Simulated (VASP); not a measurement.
Wanted: the native input for a VASP 6.6.1 run.

* Task: single point
* Functional: PBE
* Potentials or basis: VASP PAW PBE potentials, release 64 (Ti_sv, Co)
* Cutoff: 520 eV
* k mesh: 9 × 9 × 9
* Occupations: fermi-dirac, width 0.03 eV
* Spin: collinear spin, typed start
* Starting moments: [0.0, 2.0, 2.0, 2.0] μB
* Dipole correction: no
* Further INCAR settings: ALGO = Fast; EDIFF = 1e-06; NBANDS = 32

The structure of TiCo3 lies in POSCAR:

```
TiCo3
1.0
    3.6140000000      0.0000000000      0.0000000000
    0.0000000000      3.6140000000      0.0000000000
    0.0000000000      0.0000000000      3.6140000000
Ti Co
1 3
Direct
    0.0000000000      0.0000000000      0.0000000000
    0.0000000000      0.5000000000      0.5000000000
    0.5000000000      0.0000000000      0.5000000000
    0.5000000000      0.5000000000      0.0000000000
```

The input as run:

INCAR

```
SYSTEM = TiCo3
PREC = Accurate
ENCUT = 520
EDIFF = 1E-6
ISMEAR = -1
SIGMA = 0.03
LREAL = .FALSE.
LASPH = .TRUE.
NELM = 150
ALGO = Fast
ISIF = 2
LWAVE = .FALSE.
LCHARG = .FALSE.
ISPIN = 2
MAGMOM = 0 2 2 2
LORBIT = 11
LMAXMIX = 4
GGA = PE
NBANDS = 32
```

KPOINTS

```
regular mesh
0
G
  9 9 9
  0 0 0
```

Potentials or basis: VASP PAW PBE potentials, release 64 (Ti_sv, Co).

Run with:

```sh
$ cat potpaw_PBE.64/Ti_sv/POTCAR potpaw_PBE.64/Co/POTCAR > POTCAR
$ mpirun -np 1 vasp_std > vasp.out
```

Results of the run:

| Quantity | Value |
| --- | --- |
| Pressure | -2.0 GPa |
| Band gap on the k mesh | none (metal or under the smearing width) |
| Net moment | 2.66 μB per cell |
| Site moments | Ti -0.45; Co +1.08 μB |
| Valence electrons inside the program's atomic spheres | Ti 10.37; Co 8.29 |

It took 110 s on 1 thread of Intel(R) Xeon(R) Platinum 8488C (Sapphire Rapids), with other jobs on the host, peak memory 0.22 GiB.
